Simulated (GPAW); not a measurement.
Runs of GPAW 26.7.0 on CSO. It takes space group Cm (No. 8, monoclinic). The conventional cell has a = 5.201 Å, b = 7.256 Å, c = 4.245 Å, α = 90.00°, β = 102.67°, γ = 90.00°. S (site symmetry m) has 1 C at 1.56 Å as nearest neighbours. O (site symmetry m) has 1 C at 1.18 Å as nearest neighbours. Around C (site symmetry m) lie 1 O at 1.18 Å. The cell comes from a database or a generator and needn't be the stable form of this composition.

| task | level | potentials or basis | cell | k mesh | band path | band points | mesh quality | gap on the mesh (eV) | pressure (GPa) | largest force (eV/Å) |
| --- | --- | --- | --- | --- | --- | --- | --- | --- | --- | --- |
| band structure | PBE | GPAW PAW data sets (gpaw-data 1.2.1), pw | as given | 4 × 4 × 4 | GYFHZIF1,H1Y1XGN,MG | 60 | not flagged | 4.94 | 0.2 | 0.84 |
| single point | PBE | GPAW PAW data sets (gpaw-data 1.2.1), pw | atoms moved at random, drawn with an rms of 0.05 Å | 7 × 7 × 7 | - | - | not flagged | 4.57 | 2.5 | 8.29 |
| band structure | LDA | the program's PAW data sets (release 1.2.1) made for this functional, pw | as given | 4 × 4 × 4 | GYFHZIF1,H1Y1XGN,MG | 60 | not flagged | (a) | -2.1 | (c) |
| band structure | PBEsol | PAW data sets generated in the run's folder for this functional, pw | as given | 4 × 4 × 4 | GYFHZIF1,H1Y1XGN,MG | 60 | not flagged | 4.93 | -0.5 | (b) |
| single point | PBE | GPAW PAW data sets (gpaw-data 1.2.1), pw | as given | 7 × 7 × 7 | - | - | not flagged | 4.92 | 0.2 | 0.84 |

Alike in all rows: no spin polarisation; cutoff (eV) 800; smearing fermi-dirac 0.05 eV.

Q: Estimate the missing entries.

A: (a) 4.84; (b) 0.89; (c) 1.22.

Caveats: an odd mesh through Γ misses points on the zone boundary, where band edges often lie (some runs); forces of over 1 eV/Å show positions far from the minimum, so gaps and moduli don't describe the material at rest (some runs).

Wall-clock times with 3 atoms in the input: LDA band structure, 34 s; PBE band structure, 35 s; PBEsol band structure, 35 s; PBE single point (2 runs), 45 to 71 s each. They ran on one thread of AMD EPYC 9R45 (Zen 5). The times give a sense of scale, and aren't a controlled comparison. The hosts were shared with other jobs.
